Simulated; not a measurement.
# Ti3Si under changes of volume

One of the cells (15.544 Å³/atom); the others are scaled copies at fixed shape and fractional positions:

```
Ti Si
1.0
     0.00000    3.14436    3.14436
     3.14436    0.00000    3.14436
     3.14436    3.14436    0.00000
Ti Si
3 1
Direct
  0.00000 0.00000 0.00000
  0.25000 0.25000 0.25000
  0.75000 0.75000 0.75000
  0.50000 0.50000 0.50000
```

The cell comes from a database or a generator and needn't be the stable form of this composition.

```yaml
Program: an electronic-structure code
Functional: r2SCAN
Potentials_or_basis: all-electron LAPW, scalar-relativistic
Cutoff: 230 eV (chosen from the basis error)
Basis_error_allowed: 0.002 eV/atom
k_mesh: 7 × 7 × 7
Occupations: fermi-dirac, width 0.05 eV
Spin: no spin polarisation
```

```csv
volume (Å³/atom),energy over the lowest point (meV/atom),pressure (GPa)
14.611,15.11,7.3
14.922,4.42,3.9
15.233,0.00,0.8
15.544,?,?
15.855,7.66,-4.5
16.166,18.72,-6.8
16.477,34.01,-8.9
```

**Question.** What does the run at 15.544 Å³/atom give?

**Answer.** Energy over the lowest point 1.26 meV/atom; pressure -2.0 GPa.

Worked out: A Birch-Murnaghan fit of order 3 (a polynomial in V^(-2/3)) to the other rows has its minimum at 15.32 Å³/atom with B0 = V·E''(V) = 140 GPa and B' = 3.9. It gives 1.26 meV/atom at 15.544 Å³/atom, against the run's 1.26, and -dE/dV = -2.0 GPa, against -2.0.

Energies are extrapolated to zero smearing.

Timing: 6 timed runs behind this (r2SCAN single point; inputs of 4 atoms) took 9.7 to 10 s of wall time each (median 10 s), on 2 threads of Arm Neoverse V1. Launch command: `dft run input.yaml --threads 2 --pin off --max-ram 8192MiB --backend cpu --events-out ev --progress --plain --runs-dir out`. The hosts were shared, so the times are rough. The program was a development build.
